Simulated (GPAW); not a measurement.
The system is AlN.

```
Al N
1.0
     3.11300    0.00000    0.00000
    -1.55650    2.69594    0.00000
     0.00000    0.00000    4.98100
Al N
2 2
Direct
  0.66667 0.33333 0.50000
  0.33333 0.66667 0.00000
  0.66667 0.33333 0.88000
  0.33333 0.66667 0.38000
```

| Property | Result |
| --- | --- |
| Program | GPAW 26.7.0 |
| Task | relaxation of cell and atoms |
| Functional | RPBE |
| Potentials or basis | the program's PAW data sets (release 1.2.1) made for this functional |
| Cutoff | 800 eV |
| Basis | pw |
| k mesh | 7 × 7 × 5 |
| Occupations | fermi-dirac, width 0.05 eV |
| Spin | no spin polarisation |

At the start: pressure 8.4 GPa; volume 10.45 Å³/atom.

Task: Where does the relaxation end?

Result: Over 6 steps the energy falls by 13.0 meV/atom and the volume is 10.89 Å³/atom (+4.2 %); space group P6_3mc (No. 186, to 0.05 Å).

The path:
| step | energy change (eV) | largest force (eV/Å) | pressure (GPa) | volume (Å³) |
| --- | --- | --- | --- | --- |
| 1 | 0.0000 | 0.1421 | 8.36 | 41.80 |
| 2 | -0.0137 | 0.0781 | 7.07 | 42.05 |
| 3 | -0.0493 | 0.1131 | 1.03 | 43.31 |
| 4 | -0.0510 | 0.0880 | 0.33 | 43.47 |
| 5 | -0.0521 | 0.0282 | -0.11 | 43.57 |
| 6 | -0.0521 | 0.0055 | -0.06 | 43.56 |

Final structure:
```
Al N
1.0
     3.15521    0.00000    0.00000
    -1.57761    2.73249    0.00000
     0.00000    0.00000    5.05285
Al N
2 2
Direct
  0.66667 0.33333 0.49913
  0.33333 0.66667 0.99913
  0.66667 0.33333 0.88089
  0.33333 0.66667 0.38089
```

Caveat: the real-space grid changes only in steps as the cell moves.

Cost: the RPBE cell relaxation behind this (4 atoms in its input) took 1.8 min on one thread of Arm Neoverse V2. The host was shared with other jobs.
